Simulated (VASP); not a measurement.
# InTe (Fm-3m) in VASP: a series of runs

Runs on InTe. Level: PBE. Tasks: single point.

Program: VASP 6.6.1. These are calculated values, not measurements. Logs are shortened: lines on timing, memory, paths and dates and some standing lists are left out, and cuts for length are marked.

### Step 1. The structure

It takes space group Fm-3m (No. 225, cubic). The conventional cell has a = 6.160 Å, b = 6.160 Å, c = 6.160 Å, α = 90.00°, β = 90.00°, γ = 90.00°. Te (site symmetry m-3m) has 6 In at 3.08 Å as nearest neighbours. In (site symmetry m-3m) is surrounded by 6 Te at 3.08 Å.

### Step 2. Single point, PBE, spin-orbit coupling, no magnetisation

Input file INCAR:

```
SYSTEM = InTe
PREC     = Accurate       ! precision mode
ENCUT    = 400            ! plane-wave cutoff, eV
EDIFF    = 1E-7           ! SCF threshold, eV
ISMEAR   = 0              ! smearing method
SIGMA    = 0.02           ! smearing width, eV
LREAL    = .False.        ! projectors in reciprocal space
LASPH    = .True.         ! aspherical terms in the spheres
NELM     = 100            ! most SCF steps
ALGO     = Normal         ! electronic algorithm
ISIF     = 2              ! what is computed and relaxed
LWAVE    = .False.        ! write WAVECAR
LCHARG   = .False.        ! write CHGCAR
MAGMOM   = 0 0 0 0 0 0    ! initial moments
LORBIT   = 11             ! projections on sites
LSORBIT  = .True.         ! spin-orbit coupling
GGA_COMPAT= .False.      
GGA      = PE             ! functional
NBANDS   = 35             ! bands
```

Input file KPOINTS:

```
Automatic mesh
0
Gamma
  6 6 6
  0 0 0
```

Input file POSCAR:

```
InTe
1.0
    0.0000000000      3.0800000000      3.0800000000
    3.0800000000      0.0000000000      3.0800000000
    3.0800000000      3.0800000000      0.0000000000
Te In
1 1
Direct
    0.5000000000      0.5000000000      0.5000000000
    0.0000000000      0.0000000000      0.0000000000
```

Potentials or basis: VASP PAW PBE potentials, release 64 (Te, In_d).

The run is started by

```sh
> cat potpaw_PBE.64/Te/POTCAR potpaw_PBE.64/In_d/POTCAR > POTCAR
> mpirun -np 1 vasp_ncl > vasp.out
```

OUTCAR:

```text
SYSTEM = InTe
   PREC = Accurate
   ENCUT = 400
   EDIFF = 1E-7
   ISMEAR = 0
   LREAL = .False.
   LASPH = .True.
   NELM = 100
   ISIF = 2
   LORBIT = 11
   LSORBIT = .True.
   GGA = PE

 Found     16 irreducible k-points:

 Following reciprocal coordinates:
            Coordinates               Weight
  0.000000  0.000000  0.000000      1.000000
  0.166667  0.000000  0.000000      8.000000
  0.333333  0.000000  0.000000      8.000000
  0.500000  0.000000  0.000000      4.000000
  0.166667  0.166667  0.000000      6.000000
  0.333333  0.166667  0.000000     24.000000
   k-points           NKPTS =     16   k-points in BZ     NKDIM =     16   number of bands    NBANDS=     35
   number of dos      NEDOS =    301   number of ions     NIONS =      2
   total plane-waves  NPLWV =  21952
   dimension x,y,z NGX =    28 NGY =   28 NGZ =   28
   dimension x,y,z NGXF=    56 NGYF=   56 NGZF=   56
   ions per type =               1   1
   NGX,Y,Z   is equivalent  to a cutoff of  10.69, 10.69, 10.69 a.u.
   NGXF,Y,Z  is equivalent  to a cutoff of  21.37, 21.37, 21.37 a.u.
 SYSTEM =  InTe
   PREC   = accura    normal or accurate (medium, high low for compatibility)
   ISTART =      0    job   : 0-new  1-cont  2-samecut
   ICHARG =      2    charge: 1-file 2-atom 10-const
   ISPIN  =      1    spin polarized calculation?
   LNONCOLLINEAR =      T non collinear calculations
   LSORBIT =      T    spin-orbit coupling
   LASPH  =      T    aspherical Exc in radial PAW
   ENCUT  =  400.0 eV  29.40 Ry    5.42 a.u.   7.10  7.10  7.10*2*pi/ulx,y,z
   NELM   =    100;   NELMIN=  2; NELMDL= -5     # of ELM steps
   EDIFF  = 0.1E-06   stopping-criterion for ELM
   LREAL  =      F    real-space projection
   EDIFFG = 0.1E-05   stopping-criterion for IOM
   NSW    =      0    number of steps for IOM
   IBRION =     -1    ionic relax: 0-MD 1-quasi-New 2-CG
   NFREE  =      0    steps in history (QN), initial steepest desc. (CG)
   ISIF   =      2    stress and relaxation
   ISYM   =      2    0-nonsym 1-usesym 2-fastsym
   POTIM  = 0.5000    time-step for ionic-motion
   TEBEG  =    0.0;   TEEND  =   0.0 temperature during run
   PSTRESS=    0.0 pullay stress
   NELECT =      19.0000    total number of electrons
   NUPDOWN=      -1.0000    fix difference up-down
   EMIN   =  10.00;   EMAX   =-10.00  energy-range for DOS
   EFERMI =   0.00;   METHOD = LEGACY
   ISMEAR =     0;   SIGMA  =   0.02  broadening in eV -4-tet -1-fermi 0-gaus
   EFERMI_NEDOS =   21; number of points for ismear=-14 and -15
   IALGO  =     38    algorithm
   IMIX   =      4    mixing-type and parameters
     AMIX     =   0.40;   BMIX     =  1.00
[... 256 lines left out ...]
  in kB       30.4035568     30.4035568     30.4035568      0.0000000      0.0000000     -0.0000000
  external PRESSURE =      30.4035568 kB  Pullay stress =       0.0000000 kB

 VOLUME and BASIS-vectors are now :
 -----------------------------------------------------------------------------
  energy-cutoff  :      400.00
  volume of cell :       58.44
      direct lattice vectors                 reciprocal lattice vectors
     0.000000000  3.080000000  3.080000000    -0.162337662  0.162337662  0.162337662
     3.080000000  0.000000000  3.080000000     0.162337662 -0.162337662  0.162337662
     3.080000000  3.080000000  0.000000000     0.162337662  0.162337662 -0.162337662

 POSITION                                       TOTAL-FORCE (eV/Angst)
 -----------------------------------------------------------------------------------
      3.08000      3.08000      3.08000         0.000000      0.000000     -0.000000
      0.00000      0.00000      0.00000         0.000000      0.000000      0.000000
 -----------------------------------------------------------------------------------
    total drift:                               -0.000000      0.000000      0.000000

  FREE ENERGIE OF THE ION-ELECTRON SYSTEM (eV)
  ---------------------------------------------------
  free  energy   TOTEN  =        -6.3416693192 eV

  energy  without entropy=       -6.3405566786  energy(sigma->0) =       -6.34111300

 Spin-Orbit-Coupling matrix elements

 Ion:    1  E_soc:     -0.2144456
 l=   1
     0.0000000    -0.0356892    -0.0356892
    -0.0356892     0.0000000    -0.0356892
    -0.0356892    -0.0356892     0.0000000
 l=   2
     0.0000000    -0.0000088     0.0000000    -0.0000088    -0.0000430
    -0.0000088     0.0000000    -0.0000322    -0.0000088    -0.0000107
     0.0000000    -0.0000322     0.0000000    -0.0000322     0.0000000
    -0.0000088    -0.0000088    -0.0000322     0.0000000    -0.0000107
    -0.0000430    -0.0000107     0.0000000    -0.0000107     0.0000000
 l=   3
     0.0000000     0.0000000     0.0000000     0.0000000     0.0000000     0.0000000     0.0000000
     0.0000000     0.0000000     0.0000000     0.0000000     0.0000000     0.0000000     0.0000000
     0.0000000     0.0000000     0.0000000     0.0000000     0.0000000     0.0000000     0.0000000
     0.0000000     0.0000000     0.0000000     0.0000000     0.0000000     0.0000000     0.0000000
     0.0000000     0.0000000     0.0000000     0.0000000     0.0000000     0.0000000     0.0000000
     0.0000000     0.0000000     0.0000000     0.0000000     0.0000000     0.0000000     0.0000000
     0.0000000     0.0000000     0.0000000     0.0000000     0.0000000     0.0000000     0.0000000

 Ion:    2  E_soc:     -0.0661700
 l=   1
     0.0000000    -0.0046942    -0.0046942
    -0.0046942     0.0000000    -0.0046942
    -0.0046942    -0.0046942     0.0000000
 l=   2
     0.0000000    -0.0012848     0.0000000    -0.0012848    -0.0050494
    -0.0012848     0.0000000    -0.0037870    -0.0012848    -0.0012623
     0.0000000    -0.0037870     0.0000000    -0.0037870     0.0000000
    -0.0012848    -0.0012848    -0.0037870     0.0000000    -0.0012623
    -0.0050494    -0.0012623     0.0000000    -0.0012623     0.0000000
 l=   3
     0.0000000     0.0000000     0.0000000     0.0000000     0.0000000     0.0000000     0.0000000
     0.0000000     0.0000000     0.0000000     0.0000000     0.0000000     0.0000000     0.0000000
     0.0000000     0.0000000     0.0000000     0.0000000     0.0000000     0.0000000     0.0000000
     0.0000000     0.0000000     0.0000000     0.0000000     0.0000000     0.0000000     0.0000000
     0.0000000     0.0000000     0.0000000     0.0000000     0.0000000     0.0000000     0.0000000
     0.0000000     0.0000000     0.0000000     0.0000000     0.0000000     0.0000000     0.0000000
     0.0000000     0.0000000     0.0000000     0.0000000     0.0000000     0.0000000     0.0000000

 total charge

# of ion       s       p       d       tot
------------------------------------------
    1        1.379   1.974   0.034   3.387
    2        0.965   0.479   9.871  11.315
--------------------------------------------------
tot          2.343   2.453   9.906  14.703

 magnetization (x)

# of ion       s       p       d       tot
------------------------------------------
    1       -0.000   0.000   0.000  -0.000
    2       -0.000  -0.000   0.000  -0.000
--------------------------------------------------
tot         -0.000  -0.000   0.000  -0.000

 magnetization (y)

# of ion       s       p       d       tot
------------------------------------------
    1        0.000   0.000   0.000   0.000
    2       -0.000  -0.000   0.000  -0.000
--------------------------------------------------
tot         -0.000  -0.000   0.000  -0.000

 magnetization (z)

# of ion       s       p       d       tot
------------------------------------------
    1        0.000   0.000  -0.000  -0.000
    2        0.000  -0.000   0.000  -0.000
--------------------------------------------------
tot          0.000  -0.000  -0.000  -0.000
```

stdout:

```text
POSCAR found type information on POSCAR TeIn
 POSCAR found :  2 types and       2 ions
 scaLAPACK will be used
 LDA part: xc-table for (Slater+PW92), standard interpolation
 POSCAR, INCAR and KPOINTS ok, starting setup
 FFT: planning ... GRIDC
 FFT: planning ... GRID_SOFT
 FFT: planning ... GRID
 WAVECAR not read
 entering main loop
```

Wall time 74 s (1 thread of Intel Xeon Platinum 8488C (Sapphire Rapids), shared host); peak memory 0.25 GiB.

These settings aren't checked as converged: the numbers below hold their error.

Results:

- Free energy: -6.3417 eV
- Pressure: 3.0 GPa
- Valence electrons inside the program's atomic spheres: Te 3.39; In 11.31

### Step 3. Single point, PBE, spin-orbit coupling, no magnetisation

Edit INCAR of step 2 so:

```diff
@@ -2,3 +2,3 @@
 PREC     = Accurate       ! precision mode
-ENCUT    = 400            ! plane-wave cutoff, eV
+ENCUT    = 460            ! plane-wave cutoff, eV
 EDIFF    = 1E-7           ! SCF threshold, eV
```

KPOINTS is that of step 2.

POSCAR is that of step 2.

Potentials or basis: VASP PAW PBE potentials, release 64 (Te, In_d).

The run is started by

```sh
> cat potpaw_PBE.64/Te/POTCAR potpaw_PBE.64/In_d/POTCAR > POTCAR
> mpirun -np 1 vasp_ncl > vasp.out
```

Wall time 1.7 min (1 thread of Intel Xeon Platinum 8488C (Sapphire Rapids), shared host); peak memory 0.29 GiB.

The run converged, but some of its settings lie outside the range that counts as converged, so its numbers aren't taken as properties of the crystal.

What came out:

```yaml
Free_energy: -6.3420 eV
Pressure: 3.1 GPa
Valence_electrons_inside_the_program's_atomic_spheres: Te 3.39; In 11.31
```

### Step 4. Single point, PBE, spin-orbit coupling, no magnetisation

Edit INCAR of step 3 so:

```diff
@@ -2,3 +2,3 @@
 PREC     = Accurate       ! precision mode
-ENCUT    = 460            ! plane-wave cutoff, eV
+ENCUT    = 280            ! plane-wave cutoff, eV
 EDIFF    = 1E-7           ! SCF threshold, eV
```

Input file KPOINTS:

```
Automatic mesh
0
Gamma
  8 8 8
  0 0 0
```

POSCAR is that of step 3.

The run is started by

```sh
> cat potpaw_PBE.64/Te/POTCAR potpaw_PBE.64/In_d/POTCAR > POTCAR
> mpirun -np 1 vasp_ncl > vasp.out
```

It took 84 s on 1 thread of Intel Xeon Platinum 8488C (Sapphire Rapids), shared host; peak memory 0.2 GiB.

These settings aren't checked as converged: the numbers below hold their error.

What came out:

```yaml
Free_energy: -6.3799 eV
Pressure: 3.0 GPa
Valence_electrons_inside_the_program's_atomic_spheres: Te 3.39; In 11.31
```

Caveat: the cutoff is under 1.25 times the usual one of these potentials, so pressure, stress and relaxed cells hold a basis-set (Pulay) error.

### Step 5. Single point, PBE, spin-orbit coupling, no magnetisation

Edit INCAR of step 4 so:

```diff
@@ -2,3 +2,3 @@
 PREC     = Accurate       ! precision mode
-ENCUT    = 280            ! plane-wave cutoff, eV
+ENCUT    = 400            ! plane-wave cutoff, eV
 EDIFF    = 1E-7           ! SCF threshold, eV
```

Input file KPOINTS:

```
Automatic mesh
0
Gamma
  7 7 7
  0 0 0
```

POSCAR is that of step 4.

The run is started by

```sh
> cat potpaw_PBE.64/Te/POTCAR potpaw_PBE.64/In_d/POTCAR > POTCAR
> mpirun -np 1 vasp_ncl > vasp.out
```

Run time: 1.7 min. Hardware: 1 thread of Intel Xeon Platinum 8488C (Sapphire Rapids), shared host; peak memory 0.26 GiB.

The run converged, but some of its settings lie outside the range that counts as converged, so its numbers aren't taken as properties of the crystal.

What came out:

```
Free energy                                           : -6.3524 eV
Pressure                                              : 3.3 GPa
Valence electrons inside the program's atomic spheres : Te 3.39; In 11.31
```

### Step 6. The reference run

An earlier run on the cell as given: functional PBEsol; potentials or basis VASP PAW PBE potentials, release 64 (Te, In_d); cutoff 520 eV; k mesh 8 × 8 × 8; occupations fermi-dirac, width 0.05 eV; no spin polarisation.

* Pressure: 0.2 GPa
* Band gap on the k mesh: none (metal or under the smearing width)
